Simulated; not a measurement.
**LiCl: ab initio molecular dynamics**

All numbers below come from an electronic-structure code, DFT PBE, scalar-relativistic, plane waves, PAW. Settings: plane waves to 420 eV, k-mesh 2×2×2 (shifted by 0.5, 0.5, 0.5 steps), Fermi–Dirac smearing 0.22 eV. The mesh is coarse. No spin polarisation.

16 atoms, starting at 1.10 times the perfect crystal's volume (space group Fm-3m, the cell as given, not relaxed at this level); Langevin thermostat at 2600 K (friction 0.02 fs⁻¹), fixed cell; 30 steps of 6 fs. The run is short and not equilibrated. The time step is too long for these atoms, so the motion is inaccurate.

First frame:

```
Li Cl
1.0
     5.29510    0.00000   -5.29510
     0.00000    5.29510   -5.29510
     5.29510    5.29510    0.00000
Li Cl
8 8
Direct
  0.50000 0.50000 0.00000
  0.50000 0.50000 0.50000
  0.50000 0.00000 0.00000
  0.50000 0.00000 0.50000
  0.00000 0.50000 0.00000
  0.00000 0.50000 0.50000
  0.00000 0.00000 0.00000
  0.00000 0.00000 0.50000
  0.25000 0.25000 0.75000
  0.25000 0.25000 0.25000
  0.25000 0.75000 0.75000
  0.25000 0.75000 0.25000
  0.75000 0.25000 0.75000
  0.75000 0.25000 0.25000
  0.75000 0.75000 0.75000
  0.75000 0.75000 0.25000
```

| Item | Value |
| --- | --- |
| Mean temperature over the second half | 2107 K |
| Mean pressure over the second half (kinetic part included) | 6.3 GPa |
| Mean potential energy above the perfect crystal (as given, at volume ratio 1; besides heat the difference comes from the volume, 10 % larger; its own run had another smearing, without effect beside its gap) | 278 meV/atom |
| Mean-square drift of Cl from first to last step (mean shift of all atoms removed) | 0.56 Å² |
| Mean-square drift of Li from first to last step (mean shift of all atoms removed) | 2.16 Å² |

Pair distribution functions g(r), second half of the run, up to half the cell's height:

```
r (Å) Cl-Cl Cl-Li Li-Li
 1.75    0.0    0.0    0.0
 1.85    0.0    0.5    0.0
 1.95    0.0    1.0    0.0
 2.05    0.0    1.6    0.0
 2.15    0.0    2.5    0.0
 2.25    0.0    3.0    0.0
 2.35    0.0    2.7    0.1
 2.45    0.0    2.3    0.2
 2.55    0.0    1.9    0.2
 2.65    0.0    1.6    0.6
 2.75    0.1    1.1    0.6
 2.85    0.3    0.8    0.8
 2.95    0.4    0.9    0.8
```

Along the run (potential energy from its first value; pressure with the kinetic part):

| t (fs) | T (K) | ΔE_pot (meV/atom) | P (GPa) |
| --- | --- | --- | --- |
| 0.0 | 2438 | 0.0 | -0.4 |
| 6.0 | 1715 | 9.4 | -0.6 |
| 12.0 | 2242 | 33.0 | 0.7 |
| 18.0 | 1464 | 69.4 | 1.4 |
| 24.0 | 1930 | 101.8 | 3.0 |
| 30.0 | 2112 | 119.4 | 4.0 |
| 36.0 | 2426 | 135.7 | 4.9 |
| 42.0 | 2598 | 158.9 | 5.3 |
| 48.0 | 2431 | 186.3 | 5.5 |
| 54.0 | 2550 | 190.5 | 5.5 |
| 60.0 | 2482 | 189.1 | 5.4 |
| 66.0 | 2303 | 200.0 | 5.5 |
| 72.0 | 3074 | 214.7 | 6.6 |
| 78.0 | 2446 | 229.8 | 6.7 |
| 84.0 | 2316 | 242.2 | 6.9 |
| 90.0 | 1826 | 283.0 | 7.3 |
| 96.0 | 1532 | 323.1 | 7.7 |
| 102.0 | 1955 | 305.7 | 7.5 |
| 108.0 | 2356 | 282.9 | 7.2 |
| 114.0 | 3157 | 250.7 | 6.9 |
| 120.0 | 2735 | 229.7 | 6.1 |
| 126.0 | 1984 | 259.1 | 5.8 |
| 132.0 | 1737 | 272.3 | 5.5 |
| 138.0 | 2023 | 254.7 | 5.2 |
| 144.0 | 1966 | 250.6 | 5.3 |
| 150.0 | 1776 | 262.0 | 5.8 |
| 156.0 | 2032 | 274.4 | 6.5 |
| 162.0 | 2267 | 279.8 | 6.8 |
| 168.0 | 2002 | 262.1 | 6.0 |
| 174.0 | 2086 | 251.6 | 5.5 |
| 180.0 | 2274 | 232.8 | 5.0 |

Wall time of the runs with 16 atoms in the input: PBE single point, 1.8 s; PBE dynamics run, 73 s. They ran on 4 threads (processor not recorded). Launch command: `dft run input.yaml --threads 4 --pin off --max-ram 5120MiB --backend cpu --events-out ev --progress --plain --runs-dir out`. This isn't a like-for-like benchmark. The program was a development build.
